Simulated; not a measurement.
# AlCr2: response properties

Computed with an electronic-structure code (DFT PBE, scalar-relativistic, plane waves, PAW, unless a step's input says otherwise).

**1. The starting structure**

The structure is tetragonal, space group I4/mmm (No. 139). Conventional cell: a = 2.931 Å, b = 2.931 Å, c = 8.626 Å, α = 90.00°, β = 90.00°, γ = 90.00°. Al (site symmetry 4/mmm) is surrounded by 10 Cr at 2.61 to 2.72 Å and 4 Al at 2.93 Å. 

Coordinates:

```cif
data_structure
_symmetry_space_group_name_H-M 'P 1'
_symmetry_Int_Tables_number 1
_cell_length_a 4.7849
_cell_length_b 4.7849
_cell_length_c 4.7849
_cell_angle_alpha 144.333
_cell_angle_beta 144.333
_cell_angle_gamma 51.330
_cell_volume 37.05
loop_
_atom_site_label
_atom_site_type_symbol
_atom_site_fract_x
_atom_site_fract_y
_atom_site_fract_z
_atom_site_occupancy
Al1 Al 0.00000 0.00000 0.00000 1
Cr1 Cr 0.31549 0.31549 0.00000 1
Cr2 Cr 0.68451 0.68451 0.00000 1
```

The structure comes from the Materials Project (structure only). Such an entry need not be the stable form.

(A quick probe on a coarse mesh, which set the mesh and smearing, is not shown.)

**3. Relaxing cell and atoms**

input.yaml

```yaml
crystal:
  lattice:
    - [-1.465389668, 1.465389668, 4.3128422586]
    - [1.465389668, -1.465389668, 4.3128422586]
    - [1.465389668, 1.465389668, -4.3128422586]
  atoms:
    - { symbol: Al, position: [0.0, 0.0, 0.0] }
    - { symbol: Cr, position: [0.31549273, 0.31549273, 0.0] }
    - { symbol: Cr, position: [0.68450727, 0.68450727, 0.0] }
basis:
  ecutwfc: 240.0
kpoints:
  mp_grid: { grid: [20, 20, 20] }
hamiltonian:
  xc: pbe
scf:
  occupations: { method: gaussian, width: 0.1 }
output:
  forces: true
  stress: true
  eigenvalues: true
relax:
  adjacent_minimum: "off"
  f_tol: 0.005
  max_steps: 80
  cell: { stress_tol: 0.05 }
```

Started as:

```
> dft run input.yaml --threads 1 --pin off --max-ram 2560MiB --backend cpu --events-out ev --progress --plain --runs-dir out
```

**Question.** How long does this run take on 1 thread of Arm Neoverse V2, shared host, and how much memory does it need?

About 11 min, with a peak of 0.5 GiB.
